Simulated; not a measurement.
A run of the program:

Contents of input.yaml:

```yaml
crystal:
  lattice:
    - [0.0, 2.927, 2.927]
    - [2.927, 0.0, 2.927]
    - [2.927, 2.927, 0.0]
  atoms:
    - { symbol: La, position: [0.0, 0.0, 0.0] }
    - { symbol: S, position: [0.5, 0.5, 0.5] }
hamiltonian:
  xc: hse06
  pseudopotentials: { kind: paw }
kpoints:
  mp_grid: { grid: [4, 4, 4] }
scf:
  occupations: { method: fermi_dirac, width: 0.05 }
output:
  forces: true
  stress: true
relax:
  f_tol: 0.01
  max_steps: 40
  cell: { stress_tol: 0.05 }
```

Potentials or basis: built-in PAW.

Command:

```console
$ dft run input.yaml --threads 2 --pin off --max-ram 5632MiB --backend cpu --events-out ev --progress --plain --runs-dir out
```

Hardware: 2 threads of Arm Neoverse V1 (shared host).

**Question.** How long does it take, and how much memory?

**Answer.** It took 32 s on 2 threads of Arm Neoverse V1 (shared host), peak memory 0.68 GiB. Counts: scf iterations 49, plane waves 941, k points 8, bands 13, ion steps 4.
